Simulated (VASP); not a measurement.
Wanted: the native input for a VASP 6.6.1 run.

```
Task                   : single point
Functional             : PBE
Potentials or basis    : VASP PAW PBE potentials, release 64 (In_d, As)
Cutoff                 : 520 eV
k mesh                 : 6 × 6 × 6
Occupations            : methfessel-paxton, width 0.1 eV
Spin                   : no spin polarisation
Dipole correction      : no
Further INCAR settings : ALGO = Normal; EDIFF = 1e-06; NBANDS = 16
```

The structure of InAs lies in POSCAR:

```
InAs
1.0
    0.0000000000      3.0180000000      3.0180000000
    3.0180000000      0.0000000000      3.0180000000
    3.0180000000      3.0180000000      0.0000000000
In As
1 1
Direct
    0.0064250000     -0.0047280000     -0.0040950000
    0.7592530000      0.7470640000      0.7471870000
```

One way to write it, as run:

INCAR

```
SYSTEM = InAs
ALGO = Normal
EDIFF = 1E-6
ENCUT = 520
GGA = PE
ISIF = 2
ISMEAR = 1
LASPH = .TRUE.
LCHARG = .TRUE.
LELF = .TRUE.
LREAL = .FALSE.
LVHAR = .TRUE.
LWAVE = .FALSE.
NBANDS = 16
NELM = 100
PREC = Accurate
SIGMA = 0.1
```

KPOINTS

```
k-points
0
G
  6 6 6
  0 0 0
```

Potentials or basis: VASP PAW PBE potentials, release 64 (In_d, As).

The run is started by

```sh
$ cat potpaw_PBE.64/In_d/POTCAR potpaw_PBE.64/As/POTCAR > POTCAR
$ mpirun -np 1 vasp_std > vasp.out
```

Results of the run:

```json
{"Pressure": "4.4 GPa", "Largest force": "0.166 eV/Å", "Band gap on the k mesh": "0.01 eV, direct"}
```

Caveat: spin-orbit coupling is left out, which moves the levels of the heavy elements.

Wall time 58 s on 1 thread of Intel(R) Xeon(R) Platinum 8488C (Sapphire Rapids) (shared host), peak memory 0.24 GiB.
